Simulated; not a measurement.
**CaF2: the effect of functional**

The system is CaF2.

```
Ca F
1.0
     3.77441    0.00000    0.00000
     0.00000    3.77441    0.00000
     0.00000    0.00000    3.04291
Ca F
1 2
Direct
  0.00000 0.00000 0.50000
  0.50000 0.00000 0.00000
  0.00000 0.50000 0.00000
```

The cell comes from a database or a generator and needn't be the stable form of this composition.

The cell isn't the ideal one: volume scaled by 1.02.

Alike in all runs:

- Program: an electronic-structure code
- Task: single point
- Potentials or basis: built-in PAW
- k mesh: 7 × 7 × 9
- Occupations: fermi-dirac, width 0.05 eV
- Spin: no spin polarisation

```tsv
functional	cutoff	gap on the mesh (eV)	pressure (GPa)
r2SCAN	500 eV (not typed: the program's choice for these potentials)	5.86	-4.7
LDA	420 eV (not typed: the program's choice for these potentials)	4.96	-9.2
PBEsol	420 eV (not typed: the program's choice for these potentials)	?	?
```

What does the run with functional PBEsol give?

gap on the mesh 5.10 eV; pressure -5.1 GPa.

Caveats: odd divisions of the mesh miss points on the zone boundary, where band edges often lie, so the gap on the mesh can be too wide; the PAW data sets come from PBE, with cores solved anew for the run's functional, which leaves a small shift of forces and pressure.

A k mesh can miss the band edges.

Wall time of the runs with 3 atoms in the input: LDA single point, 1.8 s; PBEsol single point, 2.4 s; r2SCAN single point, 3.8 s. They ran on one thread of Intel Xeon at 2.3 GHz. Launch command: `dft run input.yaml --threads 1 --pin off --max-ram 3584MiB --backend cpu --events-out ev --progress --plain --runs-dir out`. This isn't a like-for-like benchmark. The hosts were shared, so the times are rough. The program was a development build.
